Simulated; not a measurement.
# InTe: LAPW beside PAW

Does the method matter for InTe? The same cell, functional and mesh are run with LAPW, all electrons, frozen-core PAW and datasets made for this crystal.

Computed with an electronic-structure code (DFT PBE, scalar-relativistic, unless a step's input says otherwise).

## 1. The system as given

Symmetry: Pm-3m, No. 221, cubic system. The conventional cell has a = 3.610 Å, b = 3.610 Å, c = 3.610 Å, α = 90.00°, β = 90.00°, γ = 90.00°. In (site symmetry m-3m) is surrounded by 8 Te at 3.13 Å. Around Te (site symmetry m-3m) lie 8 In at 3.13 Å.

Coordinates:

```cif
data_structure
_symmetry_space_group_name_H-M 'Pm-3m'
_symmetry_Int_Tables_number 221
_cell_length_a 3.6100
_cell_length_b 3.6100
_cell_length_c 3.6100
_cell_angle_alpha 90.000
_cell_angle_beta 90.000
_cell_angle_gamma 90.000
_cell_volume 47.05
loop_
_atom_site_label
_atom_site_type_symbol
_atom_site_symmetry_multiplicity
_atom_site_Wyckoff_symbol
_atom_site_fract_x
_atom_site_fract_y
_atom_site_fract_z
_atom_site_occupancy
In1 In 1 a 0.00000 0.00000 0.00000 1
Te1 Te 1 b 0.50000 0.50000 0.50000 1
```

The file gives the conventional cell by its symmetry; the runs use the cell typed in the input.

The cell comes from a crystallographic database entry that wasn't checked; take it as a given geometry, which may be far from equilibrium.

Atoms are numbered in the order of the input: In1, Te2.

## 2. LAPW, all electrons

Input file input.yaml:

```yaml
crystal:
  lattice:
    - [3.61, 0.0, 0.0]
    - [0.0, 3.61, 0.0]
    - [0.0, 0.0, 3.61]
  atoms:
    - { symbol: In, position: [0.0, 0.0, 0.0] }
    - { symbol: Te, position: [0.5, 0.5, 0.5] }
kpoints:
  mp_grid: { grid: [10, 10, 10] }
  band_path:
    path:
      - [0.0, 0.0, 0.0]
      - [0.0, 0.5, 0.0]
      - [0.5, 0.5, 0.0]
      - [0.0, 0.0, 0.0]
      - [0.5, 0.5, 0.5]
      - [0.0, 0.5, 0.0]
      - [0.5, 0.5, 0.5]
      - [0.5, 0.5, 0.0]
    npoints: 14
scf:
  occupations: { method: fermi_dirac, width: 0.05 }
hamiltonian:
  xc: pbe
  pseudopotentials: { kind: all_electron, lapw: { basis_error: 0.001 } }
output:
  forces: true
  stress: true
  eigenvalues: true
  populations: true
  dos: { projected: true, de: 0.2, e_range: [-14, 8] }
```

Command:

```bash
$ dft run input.yaml --threads 1 --pin off --max-ram 2048MiB --backend cpu --events-out ev --progress --plain --runs-dir out
```

What it wrote:

```text
In: projections on atomic orbitals take those of the free atom 1s2 2s2 2p6 3s2 3p6 3d10 4s2 4p6 4d10 5s2 5p1, of charge +0.00 (hamiltonian.pseudopotentials.projection_atoms)
Te: projections on atomic orbitals take those of the free atom 1s2 2s2 2p6 3s2 3p6 3d10 4s2 4p6 4d10 5s2 5p4, of charge +0.00 (hamiltonian.pseudopotentials.projection_atoms)
LAPW: plane waves up to 7.079 Å⁻¹, error target 1.0e-3 eV per atom; small_component_spin mean_spin; In in spheres of 1.584 Å, 21 of its electrons in bands, Dirac shells []; Te in spheres of 1.542 Å, 24 of its electrons in bands, Dirac shells []
Engine: dft
Pseudopotentials: kind: all_electron
Pseudopotential: In, LAPW, valence charge 21, Koelling and Harmon's equation, gaussian nucleus
Pseudopotential: Te, LAPW, valence charge 24, Koelling and Harmon's equation, gaussian nucleus
Functional definition: PBE
  parameter kappa = 0.804
  parameter beta = 0.06672455060314922
  exchange = pbe_x(kappa = kappa, mu = beta*pi^2/3)
  correlation = pbe_c(beta = beta)
Crystal: 2 atoms, lattice volume = 47.046 Å³
Basis set: ecut = 190.92553658793918 eV, 257 PW (Γ), exchange–correlation at level 2
Bands: 27, of which v1, the nominal top of the filled ones, is band 23 counted from 1 (22 counted from 0)
Symmetry: 48 space group operations
Space group: Pm-3m (ITA 221), of the structure as read, at distance tolerance 3.6e-5 Å
k-points: 56 of 1000
Non-local potential: In, projectors of the file, none
Non-local potential: Te, projectors of the file, none
Initial density: superposition of atomic densities (chi_scale 0.1, normalization cell, long waves kept (reshape's long-wave potential 0.00 eV rms))
Initial wavefunctions: plane waves of lowest kinetic energy (no species holds an atomic orbital)
Functional: x = pbe(κ = 0.804, μ = 0.2195149727645171), c = pbe(β = 0.06672455060314922)
iter 1 solved again at ethr=3.06e-4 eV; its pass at ethr=1.00e-1 eV (dr2=1.38e-1 eV) is discarded
SCF iter   1: F=—  HF=-344930.168477 eV  |F-HF|=—  |Δ(HF+E_count)|=         —  Δρ=1.21e-2  dr2=1.38e-1  ethr=3.06e-4  ⟨swp⟩=2.9  Hψ=9908  notcnv=0
preconditioner: auto → Kerker (q_TF=auto, 2.708 Å⁻¹)  [metal: Δε(μ)=0.034 eV  Ē_g=14.619 eV  σ=0.050 eV  W_gap=0.16  n_scr=18 (ndim 8)  ℏωp=23.6 eV  f_vac=0.000  D(μ)=1.35/eV (n_scr^D=6)]
SCF iter   2: F=—  HF=-344930.107368 eV  |F-HF|=—  |Δ(HF+E_count)|=   6.11e-2  Δρ=6.60e-3  dr2=4.01e-2  ethr=3.06e-4  ⟨swp⟩=2.0  Hψ=4754  notcnv=0
SCF iter   3: F=—  HF=-344930.101084 eV  |F-HF|=—  |Δ(HF+E_count)|=   6.28e-3  Δρ=4.08e-3  dr2=1.72e-2  ethr=8.92e-5  ⟨swp⟩=2.0  Hψ=4525  notcnv=0
SCF iter   4: F=—  HF=-344930.098920 eV  |F-HF|=—  |Δ(HF+E_count)|=   2.16e-3  Δρ=1.60e-3  dr2=2.76e-3  ethr=3.82e-5  ⟨swp⟩=2.0  Hψ=4535  notcnv=0  defer=1
iter 5 solved again at ethr=4.11e-7 eV; its pass at ethr=6.13e-6 eV (dr2=1.85e-4 eV) is discarded
SCF iter   5: F=—  HF=-344930.099277 eV  |F-HF|=—  |Δ(HF+E_count)|=   3.58e-4  Δρ=4.29e-4  dr2=1.85e-4  ethr=4.11e-7  ⟨swp⟩=2.0  Hψ=7661  notcnv=0
SCF iter   6: F=—  HF=-344930.099231 eV  |F-HF|=—  |Δ(HF+E_count)|=   4.64e-5  Δρ=2.24e-4  dr2=2.66e-5  ethr=4.11e-7  ⟨swp⟩=2.0  Hψ=4531  notcnv=0
SCF iter   7: F=—  HF=-344930.099223 eV  |F-HF|=—  |Δ(HF+E_count)|=   7.75e-6  Δρ=1.01e-4  dr2=4.95e-6  ethr=5.90e-8  ⟨swp⟩=2.0  Hψ=4531  notcnv=0
SCF iter   8: F=—  HF=-344930.099225 eV  |F-HF|=—  |Δ(HF+E_count)|=   2.21e-6  Δρ=1.94e-5  dr2=2.13e-7  ethr=1.10e-8  ⟨swp⟩=2.4  Hψ=4566  notcnv=0
SCF iter   9: F=-344930.099225 eV  HF=-344930.099225 eV  |F-HF|=5.53e-9  |Δ(HF+E_count)|=   4.35e-8  Δρ=5.25e-6  dr2=1.44e-8  ethr=4.74e-10  ⟨swp⟩=2.9  Hψ=4665  notcnv=0
SCF 1 converged in 9 iterations: F = -344930.099225 eV  dr2 = 1.44e-8
NSCF: frozen V_eff on 99 k-points
SCF converged after 9 iterations
Free energy (F): -344930.099225 eV
Harris-Foulkes:  -344930.099225 eV  (|F-HF|=5.53e-9)
Internal energy: -344930.087804 eV  (E = F + TS)
E sigma→0 (E₀):  -344930.093515 eV
Entropy (-TS):   -0.011421 eV (-5.711 meV/atom)
Fermi energy:    16.408655 eV
--- Per-component energies (eV) ---
  E_band       = -1476.540202
  E_kinetic    = 363253.581336
  E_xc         = -9146.975706
  E_electrostatic = -699036.693434  (all electrons and nuclei)
  E_smearing   = -0.011421  (= −TS)
  E_closure    = 0.000000  (closes the sum)
  E_atoms      = -344924.661949  (free atoms, spherical and without spin; not in F)
  Σ components = -344930.099225   (vs F -344930.099225, Δ=0.00e0)
  Basis errors (estimates in eV, not in F): energy 2.6e-4 per atom: plane waves 2.4e-4 (1.3e-4 summed), levels above the bands 8.7e-66, relativity 2.9e-8, radial functions 1.8e-5, core shells 2.7e-9; eigenvalues (radial functions only) 2.9e-5; not estimated: angular momenta, meshes, grids; target (lapw.basis_error) 1.0e-3; muffin-tin radii In 1.584 Å, Te 1.542 Å
--- Forces (eV/Å), atoms counted from 1 ---
  atom   1  In    -0.00000000     0.00000000     0.00000000
  atom   2  Te     0.00000000     0.00000000     0.00000000
  max |Σ_I F_I| component: 7.23e-31 eV/Å
--- Stress (GPa, compression-positive) ---
       14.011859       0.000000       0.000000
        0.000000      14.011859       0.000000
        0.000000       0.000000      14.011859
  P = ⅓ Tr σ = 14.0119 GPa (140.119 kbar)
--- Band table (eV; the first three rows and the last of 56) ---
  k-point 0: bands = ["-143.1779", "-99.0765", "-93.2207", "-93.2207", "-93.2207", "-57.5639", "-57.5639", "-57.5639", "-20.5766", "-20.5766", "-20.5632", "-20.5632", "-20.5632", "1.6946", "1.6946", "1.8757", "1.8757", "1.8757", "2.7841", "13.9303", "14.6649", "14.6649", "14.6649", "20.2400", "20.2400", "25.2460", "25.2460"]
  k-point 1: bands = ["-143.1779", "-99.0765", "-93.2207", "-93.2207", "-93.2207", "-57.5640", "-57.5639", "-57.5639", "-20.5766", "-20.5751", "-20.5636", "-20.5636", "-20.5632", "1.6959", "1.7091", "1.8679", "1.8679", "1.8760", "2.8827", "12.7919", "14.7843", "14.7843", "15.4061", "20.3193", "20.9115", "24.6124", "24.6676"]
  k-point 2: bands = ["-143.1779", "-99.0765", "-93.2208", "-93.2207", "-93.2207", "-57.5643", "-57.5639", "-57.5639", "-20.5764", "-20.5713", "-20.5645", "-20.5645", "-20.5631", "1.6992", "1.7463", "1.8477", "1.8477", "1.8770", "3.1693", "11.2362", "15.1284", "15.1284", "16.1102", "20.5540", "22.1306", "23.3648", "23.3648"]
  k-point 55: bands = ["-143.1779", "-99.0764", "-93.2208", "-93.2208", "-93.2208", "-57.5649", "-57.5649", "-57.5649", "-20.5709", "-20.5709", "-20.5709", "-20.5532", "-20.5532", "1.6920", "1.6920", "1.6920", "1.9690", "1.9690", "6.4536", "13.0394", "13.0394", "13.0394", "14.3313", "15.5549", "15.5549", "15.5549", "33.4461"]
--- Löwdin populations: 2 sites ---
  site symbol       q [e]
     0     In     49.1388
     1     Te     51.7768
  spilling = 0.000835 (of n_electrons = 101.000000)
```

Run time: 24 s. Hardware: 1 thread of Arm Neoverse V1, shared host; peak memory 0.37 GiB.

This run gives: pressure 14.01 GPa; no gap.

At the corners of the path (eV, zero at the Fermi level):

```tsv
point	band 20	band 21	band 22	band 23	band 24	band 25	band 26
Γ	-2.48	-1.74	-1.74	-1.74	3.83	3.83	8.84
X	-8.16	0.07	0.07	1.94	2.49	3.97	3.97
M	-5.69	-5.69	-4.46	0.64	5.67	5.67	6.27
Γ	-2.48	-1.74	-1.74	-1.74	3.83	3.83	8.84
R	-3.37	-3.37	-3.37	-2.08	-0.85	-0.85	-0.85
X	-8.16	0.07	0.07	1.94	2.49	3.97	3.97
R	-3.37	-3.37	-3.37	-2.08	-0.85	-0.85	-0.85
M	-5.69	-5.69	-4.46	0.64	5.67	5.67	6.27
```

States per cell in windows of 1 eV (zero at the Fermi level; grid of 0.20 eV, so sharp peaks spill over the borders):

```tsv
from	to	total	Te 5p	In 5p	In 5s
-10	-9	0.01	0.00	0.00	0.00
-9	-8	0.00	0.00	0.00	0.00
-8	-7	0.31	0.16	0.02	0.12
-7	-6	0.85	0.37	0.10	0.31
-6	-5	0.74	0.33	0.12	0.22
-5	-4	0.73	0.43	0.19	0.05
-4	-3	0.91	0.52	0.22	0.11
-3	-2	1.04	0.59	0.18	0.21
-2	-1	1.20	0.76	0.18	0.20
-1	0	1.07	0.72	0.14	0.16
0	1	0.86	0.42	0.22	0.17
1	2	0.83	0.28	0.29	0.18
2	3	0.55	0.10	0.36	0.02
3	4	1.23	0.24	0.70	0.05
4	5	1.41	0.28	0.73	0.03
```

[end of part 1 of 2]
